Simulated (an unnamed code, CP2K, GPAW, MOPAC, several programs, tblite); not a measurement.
# PdCl₂ (P2_1/c) from semi-empirical methods to plane-wave DFT

PdCl₂ (P2_1/c) from a database structure, relaxed with r2SCAN+rVV10 in the unnamed code, was computed with several methods. It is monoclinic, P2_1/c (No. 14); a = 5.514 Å, b = 3.836 Å, c = 6.455 Å, β = 107.7° in the conventional setting, 21.68 Å³ an atom. Pd is surrounded by 4 Cl at 2.31–2.32 Å; Cl is surrounded by 2 Pd at 2.31–2.32 Å. Calculated for a static, non-magnetic cell.

```
Pd Cl
1.0
     5.51378    0.00000   -0.02197
     0.00000    3.83587    0.00000
    -1.93348    0.00000    6.15821
Pd Cl
2 4
Direct
  0.00000 0.00000 0.50000
  0.00000 0.50000 0.00000
  0.25755 0.24273 0.31443
  0.74245 0.74273 0.18557
  0.74245 0.75727 0.68557
  0.25755 0.25727 0.81443
```

Gaps and times are for a single point on this cell; volume and bulk modulus come from each method's own relaxation or energy curve at fixed shape, which is too stiff where a cell has free coordinates or axes. Times are rough, from shared hosts (Arm Neoverse V2), and each method has its own mesh and cell size. A double dagger marks a value from a curve with shape and coordinates held. PM7 (MOPAC), GFN1-xTB (tblite), GFN2-xTB (tblite) treat a cluster of cells at its zone centre, which samples few k points: where these miss a band edge, the gap comes out too large for that reason alone. Gaps from k meshes are read at a limited set of points (mesh, symmetry points, PBE's band edges), so each method's own least gap may be somewhat smaller. xTB and the PM methods were fitted mostly to molecules, and can miss a solid's gap by electronvolts. Minimal bases can be far off for gaps. Curves at held shape can't give the bulk modulus of a layered or molecular crystal, so none is listed. GLLB-SC's gap includes the derivative discontinuity. d marks a direct gap, i an indirect one (no mark: not told apart), a dash a value that wasn't computed or didn't pass its checks.

```
                          method              kind  gap (eV)  own volume (Å³/atom)  bulk modulus (GPa)  atoms computed  processor time
light PBE (260 eV, its own mesh)  light plane-wave    0.49 i                     –                   –               6           2.3 s
               GFN1-xTB (tblite)     tight binding      1.37                20.98‡                   –              72               –
               GFN2-xTB (tblite)     tight binding      1.56                20.36‡                   –              72               –
                  PBE/SZV (CP2K)       small basis    0.48 i                     –                   –               6               –
                             PBE         semilocal    0.53 i                     –                   –               6            14 s
                 PBE/DZVP (CP2K)       small basis    0.40 i                22.89‡                   –               6               –
                          r2SCAN         semilocal    0.79 i                     –                   –               6            37 s
                  GLLB-SC (GPAW)   model potential      1.42                     –                   –               6               –
                     PM7 (MOPAC)    semi-empirical      4.53                     –                   –              72               –
```

Against r2SCAN (0.79 eV) the nearest gap at the points sampled is that of PBE (-0.26 eV) and the farthest that of PM7 (MOPAC) (+3.74 eV). r2SCAN is only a yardstick of convenience: semilocal gaps usually lie below measured ones, which GLLB-SC and hybrids aim to mend.

The runs are scalar-relativistic, without spin-orbit coupling.
